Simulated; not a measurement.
Write the native input for the program that does the following.

```
Task                : single point
Functional          : LDA
Potentials or basis : all-electron LAPW, scalar-relativistic
Cutoff              : 230 eV (chosen from the basis error)
Basis error allowed : 0.001 eV/atom
k mesh              : 8 × 8 × 8
Occupations         : gaussian, width 0.05 eV
Spin                : no spin polarisation
```

Crystal: LuTe.

```
Lu Te
1.0
     0.00000    2.98050    2.98050
     2.98050    0.00000    2.98050
     2.98050    2.98050    0.00000
Lu Te
1 1
Direct
  0.00000 0.00000 0.00000
  0.50000 0.50000 0.50000
```

The input as run:

input.yaml

```yaml
crystal:
  lattice:
    - [0.0, 2.9805, 2.9805]
    - [2.9805, 0.0, 2.9805]
    - [2.9805, 2.9805, 0.0]
  atoms:
    - { symbol: Lu, position: [0.0, 0.0, 0.0] }
    - { symbol: Te, position: [0.5, 0.5, 0.5] }
kpoints:
  mp_grid: { grid: [8, 8, 8] }
scf:
  occupations: { method: gaussian, width: 0.05 }
hamiltonian:
  xc: lda
  pseudopotentials: { kind: all_electron, lapw: { basis_error: 0.001 } }
output:
  forces: true
  stress: true
  eigenvalues: true
```

Potentials or basis: all-electron LAPW, scalar-relativistic.

Command:

```bash
$ dft run input.yaml --threads 1 --pin off --max-ram 3072MiB --backend cpu --events-out ev --progress --plain --runs-dir out
```

Results of the run:

```yaml
Pressure: -2.5 GPa
Band_gap_on_the_k_mesh: none (metal or under the smearing width)
```

Run time: 9.4 s on 1 thread of Arm Neoverse V2 (shared host), peak memory 0.32 GiB.
